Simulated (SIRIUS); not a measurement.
# CuI under changes of volume

One of the cells (28.515 Å³/atom); the others are scaled copies at fixed shape and fractional positions:

```
CELL_PARAMETERS angstrom
4.31000 0.00000 0.00000
-2.15500 3.73257 0.00000
0.00000 0.00000 7.09000
ATOMIC_POSITIONS crystal
I 0.66667 0.33333 0.88500
I 0.33333 0.66667 0.38500
Cu 0.66667 0.33333 0.50000
Cu 0.33333 0.66667 0.00000
```

Measurements of this composition are mostly on another form, of space group No. 216.

* Program: SIRIUS 7.12.0
* Functional: LDA
* Potentials or basis: all-electron FP-LAPW
* Cutoff: 198 eV
* Basis: apw+lo standard
* k mesh: 7 × 7 × 4
* Occupations: fermi-dirac, width 0.05 eV
* Spin: no spin polarisation

| volume (Å³/atom) | energy over the lowest point (meV/atom) | gap on the mesh (eV) |
| --- | --- | --- |
| 26.804 | 0.00 | 1.09 |
| 27.374 | 11.67 | 1.03 |
| 27.945 | 26.03 | 0.97 |
| 28.515 | ? | ? |
| 29.085 | 61.32 | 0.87 |
| 29.655 | 81.83 | 0.83 |
| 30.226 | 103.77 | 0.79 |

Task: What does the run at 28.515 Å³/atom give?

Result: Energy over the lowest point 42.65 meV/atom; gap on the mesh 0.92 eV.

Worked out: A Birch-Murnaghan fit of order 3 (a polynomial in V^(-2/3)) to the other rows has no minimum within the range. It gives 42.68 meV/atom at 28.515 Å³/atom, against the run's 42.65. A straight line through the other rows of the gap, of slope -2.5 eV per unit of ln V (its deformation potential), gives 0.93 eV, against the run's 0.92.

Energies are extrapolated to zero smearing.

Caveats: spin-orbit coupling is left out, which moves the levels of the heavy elements.

Timing: 7 timed runs behind this (LDA equation of state; inputs of 4 atoms) took 2.7 to 3.4 min of wall time each (median 2.9 min), on 2 threads of Arm Neoverse V2. The hosts were shared with other jobs, which can slow a run.
